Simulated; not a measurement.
CdTe: the change of pressure and energy above lowest point with volume scale

All results are calculated. Free energy against uniform scaling of the volume at fixed shape and fractions; periodic cell, basis, potentials, k mesh and filling as listed.

The cell before it is scaled or strained (space group Cmcm, No. 63):
```
CELL_PARAMETERS angstrom
3.06530 -3.09460 0.00000
3.06530 3.09460 0.00000
0.00000 0.00000 6.09060
ATOMIC_POSITIONS crystal
Cd 0.27703 0.72297 0.75000
Cd 0.72297 0.27703 0.25000
Te 0.76614 0.23386 0.75000
Te 0.23386 0.76614 0.25000
```

Settings of every row: functional LDA; dispersion none; potentials PAW; wave cutoff 500 eV; density cutoff 2000 eV; k mesh 6x6x4; k shift 0x0x0; occupations fermi dirac; smearing width 0.1 eV; spin none; SCF threshold exponent -9.

Limits: coarse k mesh, up to 40 meV an atom off; minimum outside the range; stress loosely converged; no spin-orbit coupling, which can matter with elements this heavy; the cell comes from a prototype or a list of computed structures and needn't be the stable phase.

| row | volume scale | V (Å³/atom) | pressure (GPa) | energy above lowest point (meV/atom) |
| --- | --- | --- | --- | --- |
| 1 | 0.94 | 27.154 | -2.21 | 0 |
| 2 | 0.96 | 27.732 | -3.21 | 9.8 |
| 3 | 0.98 | 28.31 | -4.08 | 23 |
| 4 | 1 | 28.887 | -4.84 | 39.1 |
| 5 | 1.02 | 29.465 | -5.5 | 57.8 |
| 6 | 1.04 | 30.043 | ? | ? |
| 7 | 1.06 | 30.621 | -6.59 | 101.6 |

Question: what pressure and energy above lowest point should row 6 give?

Worked fit of pressure. Take u = (V_r/V)^(2/3) − 1 with V_r = 28.599 Å³ an atom, which is twice the finite (Eulerian) strain; such expansions in the strain, on which the Birch-Murnaghan equation of state is built, carry the rest volume and the bulk modulus. The shown rows have u = 0.03517, 0.02074, 0.00679, -0.00666, -0.01969, -0.04452. Least squares give pressure = −4.473 + 56.27 × u + 214.8 × u² + 426 × u³ GPa; a parabola predicts inner rows, each left out in turn, worse (root mean square 0.0086 against 0.0021 GPa). All shown rows lie on it to the printed digit. The withheld row has u = -0.03231, so the fit gives −4.473 + 56.27 × (-0.03231) + 214.8 × (-0.03231)² + 426 × (-0.03231)³ = -6.08 GPa.

The calculation gave -6.08 GPa. The fit meets it to the printed digit.

Worked fit of energy above lowest point. Take u = (V_r/V)^(2/3) − 1 with V_r = 28.599 Å³ an atom, which is twice the finite (Eulerian) strain; such expansions in the strain, on which the Birch-Murnaghan equation of state is built, carry the rest volume and the bulk modulus. The shown rows have u = 0.03517, 0.02074, 0.00679, -0.00666, -0.01969, -0.04452. Least squares give energy above lowest point = 30.72 − 1198.9 × u + 9068 × u² + 5261 × u³ meV/atom; a parabola predicts inner rows, each left out in turn, worse (root mean square 0.1 against 0.0041 meV/atom). All shown rows lie on it to the printed digit. The withheld row has u = -0.03231, so the fit gives 30.72 − 1198.9 × (-0.03231) + 9068 × (-0.03231)² + 5261 × (-0.03231)³ = 78.7 meV/atom.

The calculation gave 78.7 meV/atom. The fit meets it to the printed digit.

Run times: 7 timed runs behind this (inputs of 4 atoms) needed 9.8 to 11 s of wall time each (median 10 s), on one thread of Arm Neoverse V2. The hosts were shared, so the times are rough. The program was a development build.
